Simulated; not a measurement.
Starting structure, 1 CO2 a cell, upright, over a bridge N-N site (GaN, P6_3mc (No. 186), (1 0 0) face):

```yaml
crystal:
  lattice:
    - [6.39313, 0.00000, 0.00000]
    - [0.00000, 5.20857, 0.00000]
    - [0.00000, 0.00000, 26.93438]
  atoms:
    - { symbol: Ga, position: [0.50000, 0.00081, 0.29702] }
    - { symbol: Ga, position: [0.00000, 0.00081, 0.29702] }
    - { symbol: N, position: [0.50000, 0.62419, 0.29702] }
    - { symbol: N, position: [0.00000, 0.62419, 0.29702] }
    - { symbol: Ga, position: [0.75000, 0.50081, 0.33128] }
    - { symbol: Ga, position: [0.25000, 0.50081, 0.33128] }
    - { symbol: N, position: [0.75000, 0.12419, 0.33128] }
    - { symbol: N, position: [0.25000, 0.12419, 0.33128] }
    - { symbol: Ga, position: [0.75000, 0.00081, 0.39980] }
    - { symbol: Ga, position: [0.25000, 0.00081, 0.39980] }
    - { symbol: N, position: [0.75000, 0.62419, 0.39980] }
    - { symbol: N, position: [0.25000, 0.62419, 0.39980] }
    - { symbol: Ga, position: [0.00000, 0.49856, 0.43206] }
    - { symbol: Ga, position: [0.50000, 0.49856, 0.43206] }
    - { symbol: N, position: [0.00000, 0.12304, 0.43311] }
    - { symbol: N, position: [0.50000, 0.12304, 0.43311] }
    - { symbol: Ga, position: [0.00000, 0.00432, 0.50569] }
    - { symbol: Ga, position: [0.50000, 0.00432, 0.50569] }
    - { symbol: N, position: [0.00000, 0.62888, 0.50330] }
    - { symbol: N, position: [0.50000, 0.62888, 0.50330] }
    - { symbol: Ga, position: [0.25000, 0.46964, 0.52657] }
    - { symbol: Ga, position: [0.75000, 0.46964, 0.52657] }
    - { symbol: N, position: [0.25000, 0.12276, 0.53603] }
    - { symbol: N, position: [0.75000, 0.12276, 0.53603] }
    - { symbol: O, position: [0.62500, 0.87582, 0.69809] }
    - { symbol: C, position: [0.62500, 0.87582, 0.65215] }
    - { symbol: O, position: [0.62500, 0.87582, 0.60620] }
```

Computed with DFT PBE+D3(BJ), scalar-relativistic, plane waves, PAW. Plane waves to 420 eV, a k mesh through Γ of 3×3×1 on the computed 27-atom cell and Gaussian smearing (0.05 eV); no spin polarisation. The cell repeats along c with a dipole correction in the vacuum.

Atoms 1, 2, 3, 4, 5, 6, 7, 8, 9, 10, 11, 12 (counted from 1) are held. The cell is fixed. Force threshold 0.04 eV/Å.

```
step E − E_final (eV) largest force (eV/Å)
   1             2.087                 5.918
   2             1.538                 1.729
   3             1.428                 0.272
   4             1.378                 0.245
   5             1.335                 0.782
   6             1.298                 0.741
   7             1.279                 0.543
   8             1.263                 1.086
   9             1.234                 0.759
  10             1.206                 0.417
  11             1.182                 0.175
  12             1.159                 0.219
  13             1.136                 0.379
  14             1.113                 0.518
  15             1.095                 0.461
  16             1.083                 0.387
  17             1.073                 0.367
  18             1.075                 0.267
  19             1.067                 0.091
  20             1.063                 0.210
  21             1.060                 0.463
  22             1.005                 1.277
  23             0.858                 1.894
  24             0.551                 2.332
  25             0.298                 1.263
  26             0.217                 1.694
  27             0.107                 0.642
  28             0.087                 0.417
  29             0.081                 0.143
  30             0.079                 0.054
```

Task: What is the final structure?

Result:
```
CELL_PARAMETERS angstrom
6.39313 0.00000 0.00000
0.00000 5.20857 0.00000
0.00000 0.00000 26.93438
ATOMIC_POSITIONS crystal
Ga 0.50000 0.00081 0.29702
Ga 0.00000 0.00081 0.29702
N 0.50000 0.62419 0.29702
N 0.00000 0.62419 0.29702
Ga 0.75000 0.50081 0.33128
Ga 0.25000 0.50081 0.33128
N 0.75000 0.12419 0.33128
N 0.25000 0.12419 0.33128
Ga 0.75000 0.00081 0.39980
Ga 0.25000 0.00081 0.39980
N 0.75000 0.62419 0.39980
N 0.25000 0.62419 0.39980
Ga 0.99722 0.50343 0.43411
Ga 0.50278 0.50330 0.43412
N 0.99980 0.12685 0.43206
N 0.50020 0.12679 0.43206
Ga 0.01033 0.00400 0.50120
Ga 0.48973 0.00388 0.50119
N 0.99641 0.63105 0.50495
N 0.50355 0.63093 0.50497
Ga 0.24991 0.47933 0.52771
Ga 0.75005 0.53389 0.54522
N 0.25005 0.12923 0.53447
N 0.75000 0.13898 0.52802
O 0.75038 0.28948 0.60575
C 0.75028 0.08346 0.57901
O 0.75036 0.85217 0.59488
```

The end is the local minimum or symmetric point that this start leads to. The slab is only 6.5 Å thick, so the energy isn't converged with thickness.

Cost: 1 run of about 41 core-minutes, on AMD EPYC 9R14 (Zen 4) (shared hosts).